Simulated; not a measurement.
SiS2

```
Si S
1.0
    -2.71000    2.71000    4.35900
     2.71000   -2.71000    4.35900
     2.71000    2.71000   -4.35900
Si S
2 4
Direct
  0.00000 0.00000 0.00000
  0.75000 0.25000 0.50000
  0.37500 0.35220 0.47720
  0.64780 0.12500 0.02280
  0.87500 0.89780 0.52280
  0.10220 0.62500 0.97720
```

Atoms are numbered in the order listed.

The cell is COD entry 1528804, as deposited and not checked against the literature; nothing was relaxed.

Methods: DFT, PBE, all-electron LAPW, scalar-relativistic; DFT, PBE, PAW with the program's default frozen-core files, scalar-relativistic.

For LAPW: a Γ-centred 5×5×6 k mesh, Fermi–Dirac smearing of 0.03 eV, basis error target 1 meV/atom, no spin polarisation; this mesh doesn't keep the crystal's whole symmetry, which leaves small spurious terms. PAW takes a cutoff of 420 eV at this cell. The runs share mesh, smearing and spin set-up. Values come from LAPW unless marked.

```
Pressure at this cell                                                                                                  : 3.44 GPa
Löwdin charges (with 0.52 e of the cell spilling out of the atomic basis, so their sizes and signs hang on that basis) : Si1 0.74, S3 -0.24 e
Band gap                                                                                                               : 2.97 eV, indirect from S (0.347, 0.653, -0.347) to Γ
Largest force                                                                                                          : 0.232 eV/Å on S5
Volume per atom                                                                                                        : 21.34 Å³
```

**Question.** Bader charges (from the PAW run): what does the calculation give?

**Answer.** Si1 +2.55, S3 -1.28 e.

**Question.** Smallest direct gap on the path: what does the calculation give?

**Answer.** 3.10 eV.

**Question.** Stress xx, yy, zz (compression positive): what does the calculation give?

**Answer.** 3.63, 3.63, 3.07 GPa.

Timing: of two timed runs behind this (inputs of 6 atoms), the shorter took 30 s of wall time and the longer 46 s, on 2 threads (processor not recorded). The program was a development build.
